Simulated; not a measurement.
# LiHg: how the settings move a single-point run

Question: which choices in the input matter for LiHg?

Computed with an electronic-structure code (reference: DFT, PBEsol, PAW with the program's default frozen-core files, scalar-relativistic; levels and slopes on a fine mesh, independent-particle optical spectra, unless a step's input says otherwise).

1 further run of the same task is left out (it didn't finish).

**1. Starting point**

The structure is cubic, space group Pm-3m (No. 221). Conventional cell: a = 3.259 Å, b = 3.259 Å, c = 3.259 Å, α = 90.00°, β = 90.00°, γ = 90.00°. Li (site symmetry m-3m) has 8 Hg at 2.82 Å as nearest neighbours. Hg (site symmetry m-3m) is surrounded by 8 Li at 2.82 Å.

Coordinates:

```cif
data_structure
_symmetry_space_group_name_H-M 'P 1'
_symmetry_Int_Tables_number 1
_cell_length_a 3.2592
_cell_length_b 3.2592
_cell_length_c 3.2592
_cell_angle_alpha 90.000
_cell_angle_beta 90.000
_cell_angle_gamma 90.000
_cell_volume 34.62
loop_
_atom_site_label
_atom_site_type_symbol
_atom_site_fract_x
_atom_site_fract_y
_atom_site_fract_z
_atom_site_occupancy
Li1 Li 0.00000 0.00000 0.00000 1
Hg1 Hg 0.50000 0.50000 0.50000 1
```

**2. The reference run**

File input.yaml:

```yaml
crystal:
  lattice:
    - [3.25915465218, 0.0, 0.0]
    - [0.0, 3.25915465218, 0.0]
    - [0.0, 0.0, 3.25915465218]
  atoms:
    - { symbol: Li, position: [0.0, 0.0, 0.0] }
    - { symbol: Hg, position: [0.5, 0.5, 0.5] }
kpoints:
  mp_grid: { grid: [12, 12, 12] }
scf:
  occupations: { method: fermi_dirac, width: 0.1 }
hamiltonian:
  xc: pbesol
  pseudopotentials: { kind: paw }
output:
  forces: true
  stress: true
  eigenvalues: true
  eigenstates:
    nscf_kmesh: { grid: [16, 16, 16] }
    de_dk: true
    e_range: [-14, 14]
  optics:
    e_range: [0, 30]
    de: 0.2
    sigma: 0.15
    bands: { spectra_wanted_up_to: 30 }
    nscf_kmesh: { grid: [16, 16, 16] }
    drude_damping: 0.03
checkpoint:
  write: ck
  write_wavefunctions: false
```

Launch:

```
$ dft run input.yaml --threads 1 --pin off --max-ram 3072MiB --backend cpu --events-out ev --progress --plain --runs-dir out
```

The main lines of its log:

```text
[...]
Basis set: ecut = 420 eV, 691 PW (Γ), exchange–correlation on 48×48×48 points (8 copies of the dense FFT grid, shifted against one another)
[...]
k-points: 84 of 1728
[...]
SCF iter   1: F=—  HF=-13871.865791 eV  |F-HF|=—  |Δ(HF+E_count)|=         —  Δρ=3.20e-3  dr2=3.30e-3  ethr=1.77e-3  ⟨swp⟩=5.5  Hψ=6178  notcnv=0
preconditioner: auto → none  [metal: Δε(μ)=0.143 eV  Ē_g=13.011 eV  σ=0.100 eV  W_gap=0.32  n_scr=6 (ndim 8)  ℏωp=22.8 eV  f_vac=0.000  D(μ)=0.58/eV (n_scr^D=0)  sad-step TF]
SCF iter   2: F=—  HF=-13871.864730 eV  |F-HF|=—  |Δ(HF+E_count)|=   1.06e-3  Δρ=1.38e-3  dr2=5.70e-4  ethr=1.44e-5  ⟨swp⟩=2.2  Hψ=2630  notcnv=0
[...]
SCF iter   6: F=—  HF=-13871.864392 eV  |F-HF|=—  |Δ(HF+E_count)|=   8.49e-7  Δρ=1.62e-6  dr2=1.15e-9  ethr=2.24e-10  ⟨swp⟩=2.0  Hψ=1891  notcnv=0
SCF iter   7: F=-13871.864392 eV  HF=-13871.864392 eV  |F-HF|=1.82e-12  |Δ(HF+E_count)|=  5.02e-10  Δρ=1.20e-7  dr2=1.83e-12  ethr=1.00e-12  ⟨swp⟩=4.4  Hψ=6176  notcnv=0
[...]
SCF converged after 7 iterations
Free energy (F): -13871.864392 eV
[...]
E sigma→0 (E₀):  -13871.854488 eV
[...]
Fermi energy:    11.481189 eV
[...]
  P = ⅓ Tr σ = -0.0182 GPa (-0.182 kbar)
[...]
```

Run time: 93 s. Hardware: 1 thread of Arm Neoverse V1, shared host; peak memory 0.88 GiB.

**3. Changed: scf.algorithm density_mixing, ecutwfc 200 eV**

Edit input.yaml of step 2 so:

```diff
@@ -12,2 +12,3 @@
   occupations: { method: fermi_dirac, width: 0.1 }
+  algorithm: density_mixing
 hamiltonian:
@@ -33 +34,3 @@
   write_wavefunctions: false
+basis:
+  ecutwfc: "200 eV"
```

Launch:

```
$ dft run input.yaml --threads 1 --pin off --max-ram 3072MiB --backend cpu --events-out ev --progress --plain --runs-dir out
```

Log, shortened:

```text
Warning: basis.ecutwfc = 200 eV is below the records' recommended 420 eV, and the density's cutoff is lower with it unless basis.ecutrho_ratio is high enough to keep the records' density cutoff: compare with a run at a higher cutoff
[...]
Pseudopotentials: kind: paw
Pseudopotential: Li, paw, valence charge 3, recommended cutoff 420 eV (normal), Li.paw
Pseudopotential: Hg, paw, valence charge 20, recommended cutoff 420 eV (normal), Hg.paw
Functional definition: PBEsol
[...]
Crystal: 2 atoms, lattice volume = 34.619 Å³
Basis set: ecut = 200 eV, 251 PW (Γ), exchange–correlation on 32×32×32 points (8 copies of the dense FFT grid, shifted against one another)
Bands: 16, of which v1, the nominal top of the filled ones, is band 12 counted from 1 (11 counted from 0)
Symmetry: 48 space group operations
Space group: Pm-3m (ITA 221), of the structure as read, at distance tolerance 3.3e-5 Å
k-points: 84 of 1728
[...]
SCF iter   1: F=—  HF=-13862.272098 eV  |F-HF|=—  |Δ(HF+E_count)|=         —  Δρ=1.09e-1  dr2=2.32e0  ethr=1.77e-3  ⟨swp⟩=3.8  Hψ=5763  notcnv=0
[...]
SCF iter   9: F=-13861.189882 eV  HF=-13861.189882 eV  |F-HF|=7.28e-12  |Δ(HF+E_count)|=  1.09e-11  Δρ=1.45e-8  dr2=8.99e-14  ethr=1.00e-12  ⟨swp⟩=4.5  Hψ=4407  notcnv=0
[...]
NSCF: frozen V_eff on 165 k-points
[...]
NSCF: frozen V_eff on 165 k-points
[...]
SCF converged after 9 iterations
Free energy (F): -13861.189882 eV
[...]
E sigma→0 (E₀):  -13861.179651 eV
Entropy (-TS):   -0.020462 eV (-10.231 meV/atom)
Fermi energy:    11.765051 eV
[...]
--- Forces (eV/Å), atoms counted from 1 ---
  atom   1  Li    -0.00000000     0.00000000    -0.00000000
  atom   2  Hg     0.00000000    -0.00000000    -0.00000000
[...]
--- Stress (GPa, compression-positive) ---
        4.014988      -0.000000      -0.000000
        0.000000       4.014988       0.000000
        0.000000       0.000000       4.014988
  P = ⅓ Tr σ = 4.0150 GPa (40.150 kbar)
--- Band table (eV; the first three rows and the last of 84) ---
  k-point 0: bands = ["-107.2650", "-54.7396", "-54.7396", "-54.7396", "-34.4427", "2.7751", "2.7751", "3.0971", "3.7275", "3.7275", "3.7275", "16.8827", "16.8827", "16.8827", "21.8773", "21.8773"]
[...]
--- Fermi surface from the table of eigenstates, both spin states counted (twice the sheets' area in a run without spin) ---
  How far the three rows differ hints at the mesh's error and does not bound it.
  reading                E - E_F (eV)   area (Å⁻²)  resistivity times mean free path along x, y, z (Ω·m²), under one mean free path over the surface
  by tetrahedra               -0.0511       33.758  9.0562e-16  9.0562e-16  9.0562e-16
  by the states' slopes       -0.0740       32.698  9.3496e-16  9.3496e-16  9.3496e-16
  on every second point       -0.0166       32.078  9.5304e-16  9.5304e-16  9.5304e-16
```

Run time: 70 s. Hardware: 1 thread of Arm Neoverse V1, shared host; peak memory 0.79 GiB.

Changing the solver and cutoff moves the energy by +5.34 eV/atom, and the pressure goes from 0.0 to 4.0 GPa. The lower cutoff gives the higher energy: the smaller basis describes the state less well. The log warns that the cutoff is under what these potentials recommend, so the shift is basis error. These settings are too coarse to quote as the system's properties.

**4. All runs together**

| run | ending | energy change | pressure (GPa) | gap (eV) | force (eV/Å) | cycles | time |
| --- | --- | --- | --- | --- | --- | --- | --- |
| reference | converged | 0 | 0.0 | 0.00 | 0.00 | - | 93 s |
| 1: scf.algorithm density_mixing, ecutwfc 200 eV | converged | +5.34 eV/atom | 4.0 | 0.00 | 0.00 | 9 | 70 s |

Residual by cycle in the longest SCF loop of each run; runs are numbered as in the table. The quantity is the density residual dr2, in eV.

| cycle | reference | run 1 |
| --- | --- | --- |
| 1 | 0.0033 | 2.32 |
| 2 | 5.7e-4 | 0.307 |
| 3 | 1.2e-5 | 0.00328 |
| 4 | 4.8e-6 | 6.5e-4 |
| 5 | 5.1e-8 | 2.1e-6 |
| 6 | 1.1e-9 | 3.7e-7 |
| 7 | 1.8e-12 | 6.2e-9 |
| 8 | - | 2.6e-11 |
| 9 | - | 9.0e-14 |

Changing the solver and cutoff moves the energy by +5.34 eV/atom, and the pressure goes from 0.0 to 4.0 GPa. The log warns that the cutoff is under what these potentials recommend, so the shift is basis error. Run 1 ran under the cutoff that the potentials recommend, as the log warns, so basis error is mixed into its values.
